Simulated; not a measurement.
Space group Pnma (No. 62). a = 5.927 Å, b = 3.562 Å, c = 6.971 Å, α = 90.00°, β = 90.00°, γ = 90.00°
```tsv
atom	site	symmetry	x	y	z
Ca	4c	.m.	0.2491	0.2500	0.8888
F	4c	.m.	0.4788	0.2500	0.1646
F	4c	.m.	0.6427	0.7500	0.4261
```

Equation of state of this CaF₂ structure (not necessarily the ground state), with shape and atoms relaxed at each volume where symmetry leaves them free. Level of theory: DFT r2SCAN, scalar-relativistic, plane waves, PAW.

Plane waves to 500 eV, a k mesh through Γ of 4×6×4 on the computed 12-atom cell and Gaussian smearing (0.02 eV); no spin polarisation.

| V (Å³/atom) | E − E(largest V) (meV/atom) | P (GPa) | gap on mesh (eV) |
| --- | --- | --- | --- |
| 10.794 | 37.07 | 15.34 | 9.03 |
| 11.161 | 7.66 | 10.42 | 8.99 |
| 11.529 | -11.39 | 6.29 | 8.92 |
| 11.897 | -21.78 | 2.85 | 8.86 |
| 12.265 | -24.98 | 0.01 | 8.73 |
| 12.633 | -22.33 | -2.26 | 8.50 |
| 13.001 | -15.04 | -4.02 | 8.29 |
| 13.492 | 0.00 | -5.67 | 8.00 |

Problem. Fit a third-order Birch–Murnaghan equation to E(V).

Solution. V0 = 12.27 Å³/atom, B0 = 83 GPa, B0' = 6.0.

This form isn't the usual stable structure of the compound.

Cost: 8 runs of about 24 core-minutes in all, on Arm Neoverse V2 (shared hosts).